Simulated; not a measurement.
Runs of the program on HgTe. The structure is tetragonal, space group I-4m2 (No. 119). The conventional cell has a = 6.091 Å, b = 6.091 Å, c = 3.119 Å, α = 90.00°, β = 90.00°, γ = 90.00°. Hg (site symmetry -4m2) is surrounded by 2 Hg at 3.12 Å and 4 Te at 3.14 Å. Te (site symmetry -4m2) is surrounded by 2 Te at 3.12 Å and 4 Hg at 3.14 Å. Measurements of this composition are mostly on another form, of space group No. 216.

```csv
task,level,cell,cutoff (eV),basis error allowed,gap on the mesh (eV),pressure (GPa)
band structure,PBEsol,as given,207,0.001 eV/atom,-,(a)
single point,PBE,"atoms moved at random, drawn with an rms of 0.05 Å",207,0.001 eV/atom,none,0.0
single point,PBE,as given,207,0.001 eV/atom,none,0.0
band structure,LDA,as given,207,0.001 eV/atom,-,-4.9
```

Alike in all rows: potentials or basis all-electron LAPW, scalar-relativistic; no spin polarisation; k mesh 10 × 10 × 10; smearing fermi-dirac 0.05 eV.

Q: Estimate the missing entries.

A: (a) -3.3.

Caveats: spin-orbit coupling is left out, which moves the levels of the heavy elements (some runs).

A k mesh can miss the band edges, and the runs leave out spin-orbit coupling on Hg, Te.

A gap of «none» marks a metal or a gap under the smearing width.

Time and hardware: 4 timed runs behind this (inputs of 2 atoms) took 62 s to 4.9 min of wall time each, on one thread of AMD EPYC 7R13 (Zen 3) or Intel Xeon at 2.5 GHz (Skylake/Cascade Lake). The hosts were shared, so the times are rough. The program was a development build.
